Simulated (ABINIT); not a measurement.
The system is TiSi.

```xyz
2
Lattice="3.7989 0.0000 0.0000 0.0000 1.8067 2.1395 0.0000 -1.8067 2.1395" Properties=species:S:1:pos:R:3 pbc="T T T"
Ti    0.0000    0.0000    0.1919
Si    1.8995    0.0000    2.3819
```

The cell comes from a database or a generator and needn't be the stable form of this composition.

* Program: ABINIT 10.8.3 (patched build)
* Task: relaxation of cell and atoms
* Functional: PBEsol
* Potentials or basis: JTH PAW PBE v2.0
* Cutoff: 408 eV
* k mesh: 5 × 8 × 8
* Occupations: fermi-dirac, width 0.05 eV
* Spin: no spin polarisation

At the start: pressure -4.0 GPa; volume 14.68 Å³/atom.

**Question.** Where does the relaxation end?

**Answer.** Over 16 steps the energy falls by 9.6 meV/atom and the volume is 14.21 Å³/atom (-3.2 %); space group Cmmm (No. 65, to 0.05 Å).

Step by step:
```csv
step,energy change (eV),largest force (eV/Å),pressure (GPa),volume (Å³)
1,0.0000,0.0421,-3.97,29.37
2,-0.0082,0.0465,-2.40,29.01
3,-0.0149,0.0539,0.59,28.38
4,-0.0158,0.0535,0.61,28.36
5,-0.0184,0.0478,0.11,28.40
6,-0.0184,0.0458,0.00,28.42
7,-0.0186,0.0407,-0.13,28.44
8,-0.0188,0.0303,-0.24,28.46
9,-0.0190,0.0151,-0.25,28.46
10,-0.0192,0.0049,-0.14,28.44
11,-0.0192,0.0027,-0.02,28.43
12,-0.0192,0.0031,0.02,28.42
13,-0.0192,0.0031,0.05,28.41
14,-0.0193,0.0019,0.04,28.41
15,-0.0193,0.0005,0.02,28.42
16,-0.0193,0.0000,0.00,28.42
```

Final structure:
```cif
data_structure
_symmetry_space_group_name_H-M 'P 1'
_symmetry_Int_Tables_number 1
_cell_length_a 3.7747
_cell_length_b 2.7560
_cell_length_c 2.7560
_cell_angle_alpha 82.418
_cell_angle_beta 90.000
_cell_angle_gamma 90.000
_cell_volume 28.42
loop_
_atom_site_label
_atom_site_type_symbol
_atom_site_fract_x
_atom_site_fract_y
_atom_site_fract_z
_atom_site_occupancy
Ti1 Ti 0.00000 0.05075 0.05075 1
Si1 Si 0.50000 0.55075 0.55075 1
```

Caveat: the PAW data sets were made with another functional, which shifts forces and pressure a little.

Run time: the PBEsol cell relaxation behind this (2 atoms in its input) needed 5.6 min of wall time on one thread of AMD EPYC 7R43 (Zen 3). Command: `abinit run.abi > log 2>&1`. The host was shared with other jobs.
